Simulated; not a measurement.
**SiC: states over the whole Brillouin zone**

Is SiC a metal, and what do its states look like over the zone? Levels and slopes are computed on a dense mesh; the geometry is as given.

Computed with an electronic-structure code (DFT PBE, scalar-relativistic, plane waves, PAW; levels and slopes on a dense k mesh at the converged density, unless a step's input says otherwise).

## (1) Starting point

The structure is cubic, space group F-43m (No. 216). The conventional cell has a = 4.358 Å, b = 4.358 Å, c = 4.358 Å, α = 90.00°, β = 90.00°, γ = 90.00°. Around Si (site symmetry -43m) lie 4 C at 1.89 Å. Around C (site symmetry -43m) lie 4 Si at 1.89 Å.

As a file:

```
CELL_PARAMETERS angstrom
0.00000 2.17900 2.17900
2.17900 0.00000 2.17900
2.17900 2.17900 0.00000
ATOMIC_POSITIONS crystal
Si 0.00000 0.00000 0.00000
C 0.75000 0.75000 0.75000
```

The structure comes from the Crystallography Open Database and is not relaxed.

## (2) The run

input.yaml

```yaml
crystal:
  lattice:
    - [0.0, 2.179, 2.179]
    - [2.179, 0.0, 2.179]
    - [2.179, 2.179, 0.0]
  atoms:
    - { symbol: Si, position: [0.0, 0.0, 0.0] }
    - { symbol: C, position: [0.75, 0.75, 0.75] }
basis:
  ecutwfc: 420
kpoints:
  mp_grid: { grid: [16, 16, 16] }
hamiltonian:
  xc: pbe
scf:
  occupations: { method: gaussian, width: 0.05 }
output:
  forces: true
  eigenvalues: true
  eigenstates:
    nscf_kmesh: { grid: [34, 34, 34] }
    top_band: c6
    de_dk: true
    localisation: true
  stress: true
checkpoint:
  write: ck
  compress: false
  write_wavefunctions: false
  write_every: 100000
```

On the command line:

```console
dft run input.yaml --threads 2 --pin off --max-ram 5120MiB --backend cpu --events-out ev --progress --plain --runs-dir out
```

Q: Predict the outcome of this session. Wanted: gap; valence top; conduction bottom.

The runs gave:

| quantity | value |
| --- | --- |
| gap | 1.36 eV, indirect |
| valence top | one maximum at Γ, three bands meeting there, with masses along x of 0.37 and 0.59 mₑ |
| conduction bottom | three equivalent minima at X, principal masses 0.23, 0.23 and 0.67 mₑ |

What this shows: The gap is indirect, 1.36 eV at this level of theory. A measured gap of SiC is 2.4 eV (indirect; quoted in “Insight into the structural, elastic and electronic properties of a new orthorhombic 6O-SiC polytype”, 2020, pmc:7200658); the calculated 1.36 eV misses it by -1.04 eV. 2 values of this kind are on record in papers (2.39 to 2.4 eV); this one was drawn at random among those near their median. The geometry is not relaxed, and temperature is missing. Spin-orbit coupling, left out here, would split the bands that meet at an edge and change their masses.

The gaps are Kohn-Sham values of a semilocal functional, not quasiparticle or optical gaps. Such gaps usually fall short of the measured ones.

**Sources of the measured values.**

“Insight into the structural, elastic and electronic properties of a new orthorhombic 6O-SiC polytype”, 2020, pmc:7200658 quotes, for a bulk crystal of SiC: band gap 2.4 eV (indirect).

Time and hardware: the run behind this (2 atoms in its input) took 14 s (wall time) on 2 threads of Intel Xeon Platinum 8259CL (Skylake/Cascade Lake), with a peak memory of 0.44 GiB. The host was shared, so the time is rough. The program was a development build.
